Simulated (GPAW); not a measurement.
# TaC (Fm-3m) in GPAW: single point with PBE

Aim: the single point of TaC with PBE.

Everything below comes from runs of GPAW 26.7.0. Logs are shortened: lines on timing, memory, paths and dates and some standing lists are left out, and cuts for length are marked. The log counts tension as positive stress, the text compression.

### Step 1. The structure

The structure is cubic, space group Fm-3m (No. 225). Conventional cell: a = 4.446 Å, b = 4.446 Å, c = 4.446 Å, α = 90.00°, β = 90.00°, γ = 90.00°. Around Ta (site symmetry m-3m) lie 6 C at 2.22 Å. C (site symmetry m-3m) has 6 Ta at 2.22 Å as nearest neighbours.

### Step 2. Single point, PBE

File run.py:

```python
from ase.dft.bandgap import bandgap
from ase.io import read, write
from ase.units import GPa
from gpaw import GPAW, PW

atoms = read('POSCAR')

calc = GPAW(mode=PW(400),
            xc='PBE',
            kpts={'size': (8, 8, 8), 'gamma': True},
            occupations={'name': 'fermi-dirac', 'width': 0.05},
            nbands=19,
            convergence={'density': 1e-05, 'energy': 1e-05},
            maxiter=80,
            txt='gpaw.txt')
atoms.calc = calc
energy = atoms.get_potential_energy()
forces = atoms.get_forces()
stress = atoms.get_stress()
calc.write('gs.gpw')
write('result.traj', atoms)
print(f'Energy: {energy:.6f} eV')
print('Forces (eV/A):')
print(forces.round(4))
print('Stress (GPa):', (stress / GPa).round(3))
print('Fermi level:', round(calc.get_fermi_level(), 4), 'eV')
print(f'Gap: {bandgap(calc)[0]:.4f} eV, direct: {bandgap(calc, direct=True)[0]:.4f} eV')
```

File POSCAR:

```
TaC
1.0
    0.0000000000      2.2230000000      2.2230000000
    2.2230000000      0.0000000000      2.2230000000
    2.2230000000      2.2230000000      0.0000000000
Ta C
1 1
Direct
    0.0000000000      0.0000000000      0.0000000000
    0.5000000000      0.5000000000      0.5000000000
```

Potentials or basis: GPAW PAW data sets (gpaw-data 1.2.1), pw.

On the command line:

```bash
> OMP_NUM_THREADS=1 python run.py
```

gpaw.txt:

```text
__  _  _
 | _ |_)|_||  |
 |__||  | ||/\| - 26.7.0

Input parameters:
  mode=PW(ecut=400.0),
  convergence={'density': 1e-05, 'energy': 1e-05},
  kpts=MonkhorstPack(size=(8, 8, 8), gamma=True),
  maxiter=80,
  nbands=19,
  occupations=Occupations(name='fermi-dirac', width=0.05),
  xc=XC(name='PBE')

Diagonalizing LCAO Hamiltonian
Converting LCAO to pw mode

              C

       Ta

Atoms  # Å, Bohr magnetons
|   | symbol |        x |        y |        z |    initial magnetic moments |
|---|--------|----------|----------|----------|-----------------------------|
| 0 |     Ta | 0.000000 | 0.000000 | 0.000000 | ( 0.0000,  0.0000,  0.0000) |
| 1 |      C | 2.223000 | 2.223000 | 2.223000 | ( 0.0000,  0.0000,  0.0000) |

Unit cell  # Å
| periodic |        x |        y |        z |  lengths |    angles |
|----------|----------|----------|----------|----------|-----------|
|      yes | 0.000000 | 2.223000 | 2.223000 | 3.143797 | 60.000000 |
|      yes | 2.223000 | 0.000000 | 2.223000 | 3.143797 | 60.000000 |
|      yes | 2.223000 | 2.223000 | 0.000000 | 3.143797 | 60.000000 |

Number of symmetries: 48
Symmetry operations  # r_c * U_cc + t_c -> r_c
|    | kind |            matrix            |
|----|------|------------------------------|
|  0 |  σ   |  1, 0, 0,  1, 0,-1,  1,-1, 0 |
|  1 |  C2  |  1, 0, 0,  1,-1, 0,  1, 0,-1 |
|  2 |  E   |  1, 0, 0,  0, 1, 0,  0, 0, 1 |
|  3 |  σ   |  1, 0, 0,  0, 0, 1,  0, 1, 0 |
|  4 |  C4  |  1, 0,-1,  1, 0, 0,  1,-1, 0 |
|  5 |  S6  |  1, 0,-1,  1,-1, 0,  1, 0, 0 |
|  6 |  σ   |  1, 0,-1,  0, 1,-1,  0, 0,-1 |
|  7 |  C3  |  1, 0,-1,  0, 0,-1,  0, 1,-1 |
|  8 |  S6  |  1,-1, 0,  1, 0, 0,  1, 0,-1 |
|  9 |  C4  |  1,-1, 0,  1, 0,-1,  1, 0, 0 |
| 10 |  C3  |  1,-1, 0,  0,-1, 1,  0,-1, 0 |
| 11 |  σ   |  1,-1, 0,  0,-1, 0,  0,-1, 1 |
| 12 |  σ   |  0, 1, 0,  1, 0, 0,  0, 0, 1 |
| 13 |  C4  |  0, 1, 0,  0, 1,-1, -1, 1, 0 |
| 14 |  C3  |  0, 1, 0,  0, 0, 1,  1, 0, 0 |
| 15 |  S6  |  0, 1, 0, -1, 1, 0,  0, 1,-1 |
| 16 |  C2  |  0, 1,-1,  1, 0,-1,  0, 0,-1 |
| 17 |  σ   |  0, 1,-1,  0, 1, 0, -1, 1, 0 |
| 18 |  S4  |  0, 1,-1,  0, 0,-1,  1, 0,-1 |
| 19 |  C4  |  0, 1,-1, -1, 1, 0,  0, 1, 0 |
| 20 |  C3  |  0, 0, 1,  1, 0, 0,  0, 1, 0 |
| 21 |  σ   |  0, 0, 1,  0, 1, 0,  1, 0, 0 |
| 22 |  S6  |  0, 0, 1,  0,-1, 1, -1, 0, 1 |
| 23 |  C4  |  0, 0, 1, -1, 0, 1,  0,-1, 1 |
| 24 |  S4  |  0, 0,-1,  1, 0,-1,  0, 1,-1 |
| 25 |  C3  |  0, 0,-1,  0, 1,-1,  1, 0,-1 |
| 26 |  C2  |  0, 0,-1,  0,-1, 0, -1, 0, 0 |
| 27 |  S6  |  0, 0,-1, -1, 0, 0,  0,-1, 0 |
| 28 |  S4  |  0,-1, 1,  1,-1, 0,  0,-1, 0 |
| 29 |  C4  |  0,-1, 1,  0, 0, 1, -1, 0, 1 |
| 30 |  C2  |  0,-1, 1,  0,-1, 0,  1,-1, 0 |
| 31 |  σ   |  0,-1, 1, -1, 0, 1,  0, 0, 1 |
| 32 |  C3  |  0,-1, 0,  1,-1, 0,  0,-1, 1 |
| 33 |  S6  |  0,-1, 0,  0, 0,-1, -1, 0, 0 |
| 34 |  S4  |  0,-1, 0,  0,-1, 1,  1,-1, 0 |
| 35 |  C2  |  0,-1, 0, -1, 0, 0,  0, 0,-1 |
| 36 |  C2  | -1, 1, 0,  0, 1, 0,  0, 1,-1 |
| 37 |  S6  | -1, 1, 0,  0, 1,-1,  0, 1, 0 |
| 38 |  S4  | -1, 1, 0, -1, 0, 1, -1, 0, 0 |
| 39 |  C3  | -1, 1, 0, -1, 0, 0, -1, 0, 1 |
| 40 |  S6  | -1, 0, 1,  0, 0, 1,  0,-1, 1 |
| 41 |  C2  | -1, 0, 1,  0,-1, 1,  0, 0, 1 |
| 42 |  C3  | -1, 0, 1, -1, 1, 0, -1, 0, 0 |
| 43 |  S4  | -1, 0, 1, -1, 0, 0, -1, 1, 0 |
| 44 |  C2  | -1, 0, 0,  0, 0,-1,  0,-1, 0 |
| 45 |  i   | -1, 0, 0,  0,-1, 0,  0, 0,-1 |
| 46 |  σ   | -1, 0, 0, -1, 1, 0, -1, 0, 1 |
| 47 |  C2  | -1, 0, 0, -1, 0, 1, -1, 1, 0 |

BZ-sampling:
  Number of BZ points: 512
  Number of IBZ points: 29

  Monkhorst-Pack size: [8, 8, 8]
  Monkhorst-Pack shift: [0.0625, 0.0625, 0.0625]

K-points  # in reciprocal-cell coordinates
|     |                                coordinates |     weight |
|-----|--------------------------------------------|------------|
|   0 | (  0.00000000,   0.00000000,   0.00000000) | 0.00195312 |
|   1 | (  0.12500000,   0.12500000,   0.00000000) | 0.01171875 |
|   2 | (  0.12500000,   0.12500000,   0.12500000) | 0.01562500 |
|   3 | (  0.25000000,   0.12500000,   0.12500000) | 0.02343750 |
|   4 | (  0.25000000,   0.25000000,   0.00000000) | 0.01171875 |
|   5 | (  0.25000000,   0.25000000,   0.12500000) | 0.04687500 |
|   6 | (  0.25000000,   0.25000000,   0.25000000) | 0.01562500 |
|   7 | (  0.37500000,   0.25000000,  -0.37500000) | 0.04687500 |
|   8 | (  0.37500000,   0.25000000,   0.12500000) | 0.04687500 |
|   9 | (  0.37500000,   0.25000000,   0.25000000) | 0.04687500 |
| ... |                                            |            |
|  28 | (  0.50000000,   0.50000000,   0.50000000) | 0.00781250 |

Plane wave coefficients: 415
Cutoff: 400.0 eV

Spin-components: 1 (collinear spins)
Bands:           19
Projectors:      11
Spin-degeneracy: 2
Datatype:        complex128

Parallelization:
  kpt:    1
  domain: 1
  band:   1

Density:
  Valence electrons: 17.0
  Components: 1
  Grid points: [15 15 15]
  Charge: 0.0  # |e|

Potential:
  Grid points: [15 15 15]

species:
  Ta:
    name:    Tantalum
    Z:       73.0
    valence: 13
    core:    60
    charge:  0.0  # [|e|]
    compensation charges:
      type: gauss
      rc: 0.42  # [Å]
      lmax: 2
    cutoffs:
      filter: 2.36  # [Å]
      core: 3.45  # [Å]
    projectors
    | kind |    occ | energy [eV] | rcut [Å] |
    |------|--------|-------------|----------|
    |   5s |  2.000 |     -72.790 |    1.365 |
    |   6s |  2.000 |      -5.429 |    1.365 |
    |   5p |  6.000 |     -39.427 |    1.349 |
    |   6p |  0.000 |      -1.396 |    1.349 |
    |   5d |  3.000 |      -3.603 |    1.307 |
    |    d |        |      23.609 |    1.307 |

    Using partial waves for Ta as LCAO basis

  C:
    name:    Carbon
    Z:       6.0
    valence: 4
    core:    2
    charge:  0.0  # [|e|]
    compensation charges:
      type: gauss
      rc: 0.20  # [Å]
      lmax: 2
    cutoffs:
      filter: 1.14  # [Å]
      core: 1.14  # [Å]
    projectors
    | kind |    occ | energy [eV] | rcut [Å] |
    |------|--------|-------------|----------|
    |   2s |  2.000 |     -13.751 |    0.635 |
    |   2p |  2.000 |      -5.284 |    0.635 |
    |    s |        |      13.461 |    0.635 |
    |    p |        |      21.927 |    0.635 |
    |    d |        |       0.000 |    0.635 |

    Using partial waves for C as LCAO basis

Reference energy: -425200.069516  # eV

eigensolver:
  PPCG
  Converge bands: occupied
  niter=2

density mixing:
  MSR1-Mixer
  Pratt-step length: 0.05
  Maximum mixing coefficient: 0.75
  Old densities: 10
  SVD Regularization: 0.005
  Good broyden scale: 1.0
  Trust region scale: 1.0
  Backstep threshold: 4.0
  History deletion threshold: 6.0
  Fourier metric: weight=20.0, sigma=0.015

occupation numbers:
  Fermi-Dirac:
    width: 0.0500  # eV

poisson solver:
  ecut: 3200.0  # eV

xc functional:
  name: PBE with 2 nearest neighbor stencil

convergence criteria:
- Maximum integral of absolute [dens]ity change: 1e-05 electrons / valence electron
- Maximum [total energy] change in last 3 cyles: 1e-05 eV / valence electron
- Maximum integral of absolute [eigenst]ate change: 4e-08 eV^2 / valence electron
maximum number of iterations: 80

SCF iterations
|iter     | |      energy | eigst |  dens |
|---------|-|-------------|-------|-------|
|iter:   1| |  -22.158804 | -0.04 |       |
|iter:   2| |  -21.574615 | -2.73 | -0.85 |
|iter:   3| |  -20.152927 | -1.73 | -0.92 |
|iter:   4| |  -20.165438 | -3.59 | -1.70 |
|iter:   5| |  -20.173680 | -3.82 | -1.93 |
|iter:   6| |  -20.173670 | -5.83 | -3.18 |
|iter:   7| |  -20.173673c| -7.31 | -3.76 |
|iter:   8| |  -20.173674c| -7.83c| -4.30 |
|iter:   9| |  -20.173674c| -9.80c| -5.51c|

Converged in 9 steps
Energy contributions relative to reference atoms: (reference = -425200.069516)

Energy contributions:
  Kinetic:          20.424064
  Coulomb:         -21.104063
  Zero:             -0.158330
  External:          0.000000
  Xc:              -19.331647
  Entropy:          -0.007394
  Spinorbit:         0.000000
  ----------------------------
  Free energy:     -20.177371
  Extrapolated:    -20.173674

dipole moment: (-15.959644, -15.959644, -15.959644)  # |e|*Ang

Fermi level: 14.433
Eigenvalues  # (at kpt = [0.000, 0.000, 0.000])
| band index |      eig [eV] | occ [0-2] |
|------------|---------------|-----------|
|          0 |       -54.366 |     2.000 |
|        ... |               |           |
|          3 |       -20.833 |     2.000 |
|          4 |        -0.576 |     2.000 |
|          5 |        12.907 |     2.000 |
|          6 |        12.907 |     2.000 |
|          7 |        12.907 |     2.000 |
|          8 |        13.751 |     2.000 |
[... 8 lines left out ...]
|         17 |        38.191 |     0.000 |
|         18 |        40.846 |     0.000 |

No gap
No difference between direct/indirect transitions

Forces  # eV/Ang
|       x |       y |       z |
|---------|---------|---------|
| 0.00000 | 0.00000 | 0.00000 |  # Ta   0
| 0.00000 | 0.00000 | 0.00000 |  # C    1

Stress tensor  # eV/Ang^3
|         x |         y |         z |
|-----------|-----------|-----------|
| -0.023626 |  0.000000 |  0.000000 |
|  0.000000 | -0.023626 |  0.000000 |
|  0.000000 |  0.000000 | -0.023626 |

# Writing to gs.gpw (mode='')
```

Run time: 5.5 s. Hardware: 1 thread of Arm Neoverse V2, shared host; peak memory 0.13 GiB.

The run converged, but some of its settings lie outside the range that counts as converged, so its numbers aren't taken as properties of the crystal.

Results:

* Free energy: -20.1774 eV
* Pressure: 3.8 GPa
* Band gap on the k mesh: none (metal or under the smearing width)

Caveat: the cutoff is short for stress and forces, so pressures can be off by a GPa or more.
